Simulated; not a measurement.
# A series in volume per atom on SrCd

All results are calculated. Periodic Kohn-Sham DFT of a crystal at fixed atoms; pressure and stress are positive in compression; the energy is the free energy less that of spherical unpolarised free atoms; site moments are those in the method's own spheres, positive along +z.

Cell of the first row (space group Pm-3m, No. 221):
```
SrCd
1.0
      3.9220     0.0000     0.0000
      0.0000     3.9220     0.0000
      0.0000     0.0000     3.9220
Sr Cd
1 1
Direct
  0.50000 0.50000 0.50000
  0.00000 0.00000 0.00000
```

Settings of every row: method all-electron LAPW; functional PBE; relativity scalar; k mesh 10x10x10; filling fermi-dirac; smearing width 0.08 eV; basis error target 0.5 meV/atom; nucleus gaussian.

Atom start moment: 0 on all atoms.

| row | volume per atom (Å³) | energy less free atoms (eV/atom) | pressure (GPa) |
| --- | --- | --- | --- |
| 1 | 30.164 | -1.4875 | 3.507 |
| 2 | 31.11 | -1.5048 | 2.396 |
| 3 | 32.072 | ? | ? |
| 4 | 33.034 | -1.5222 | 0.588 |
| 5 | 33.996 | -1.5235 | -0.131 |

Question: what energy less free atoms and pressure should row 3 give?

Worked fit of energy less free atoms. Take u = (V_r/V)^(2/3) − 1 with V_r = 32.072 Å³ an atom, which is twice the finite (Eulerian) strain; such expansions in the strain, on which the Birch-Murnaghan equation of state is built, carry the rest volume and the bulk modulus. The shown rows have u = 0.04174, 0.02051, -0.01951, -0.0381. Least squares give energy less free atoms = −1.5162 + 0.4283 × u + 6.214 × u² eV/atom; a straight line predicts inner rows, each left out in turn, worse (root mean square 0.0057 against 1.2e-05 eV/atom). All shown rows lie on it to the printed digit. Its lowest point lies at u = -0.0345, or V = 33.8 Å³ an atom, and the curvature there gives the bulk modulus at fixed shape and fractions, B = (4/9)(1 + u)² E″(u)/V = 24.4 GPa. The withheld row has u = 0, so the fit gives −1.5162 + 0.4283 × (0) + 6.214 × (0)² = -1.5162 eV/atom.

The calculation gave -1.5162 eV/atom. The fit meets it to the printed digit.

Worked fit of pressure. Take u = (V_r/V)^(2/3) − 1 with V_r = 32.072 Å³ an atom, which is twice the finite (Eulerian) strain; such expansions in the strain, on which the Birch-Murnaghan equation of state is built, carry the rest volume and the bulk modulus. The shown rows have u = 0.04174, 0.02051, -0.01951, -0.0381. Least squares give pressure = 1.4236 + 45.133 × u + 114.15 × u² GPa; a straight line predicts inner rows, each left out in turn, worse (root mean square 0.1 against 0.0035 GPa). The rows lie off it by 0.001, -0.001, 0.001, -0.001. The pressure vanishes at u = -0.0346, or V = 33.81 Å³ an atom, and there the bulk modulus at fixed shape and fractions is B = −V dP/dV = (2/3)(1 + u) dP/du = 24 GPa. The withheld row has u = 0, so the fit gives 1.4236 + 45.133 × (0) + 114.15 × (0)² = 1.424 GPa.

The calculation gave 1.424 GPa. The fit meets it to the printed digit.

Time and hardware: 5 timed runs behind this (inputs of 2 atoms) took 13 to 27 s of wall time each (median 14 s), on one thread (processor not recorded). Launch command: `dft run input.yaml --threads 1 --pin off --max-ram 2048MiB --backend cpu --events-out ev --progress --plain --runs-dir out`. The program was a development build.
